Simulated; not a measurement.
# ZrS: how the energy converges with the cutoff

ZrS, P1, a = 3.655 Å, b = 3.640 Å, c = 3.694 Å, α, β, γ = 60.4°, 60.1°, 60.0°. The program: r2SCAN, PAW, cutoff varied, Γ-centred 10×10×10 mesh on 2 atoms, Gaussian smearing 0.10 eV; no spin polarisation. Single points at one geometry with displaced atoms, the cutoff alone changed; ΔE is the energy at zero smearing over the run at 600 eV. The runs up to 350 eV lie under the cutoff recommended for these PAW datasets.

| cutoff (eV) | ΔE (meV/atom) |
| --- | --- |
| 200 | 871.18 |
| 250 | 143.86 |
| 300 | ? |
| 350 | 8.62 |
| 500 | 1.28 |

Assume ΔE falls exponentially with the cutoff, fit y = ln ΔE against x, the cutoff in eV, to the other rows, and predict the missing value.

y = 6.770, 4.969, 2.154, 0.247. Means x = 325.0, y = 3.5350; Σ(Δx)² = 52500, ΣΔxΔy = -1122; the slope is their ratio. y = 10.48 − 0.02137 x, a factor of ten per 108 eV. At 300 eV this gives ΔE = 58.50 meV/atom. The run gave 28.19, a ratio of 2.08. Between neighbouring rows the decay runs from a factor of ten per 64 eV to one per 181 eV, so one exponential is only a rough guide. The fast fall gives way to a slow tail. The reference at 600 eV isn't the complete basis: by the fit it lies 0.10 meV/atom above it, and every ΔE is lowered by that much, or by more if the decay slows beyond the rows, as it often does.

7 further runs of this set didn't finish or converge.

Cost: 6 runs of about 2.3 core-minutes in all, on Intel Xeon Platinum 8559C (Emerald Rapids) (shared hosts).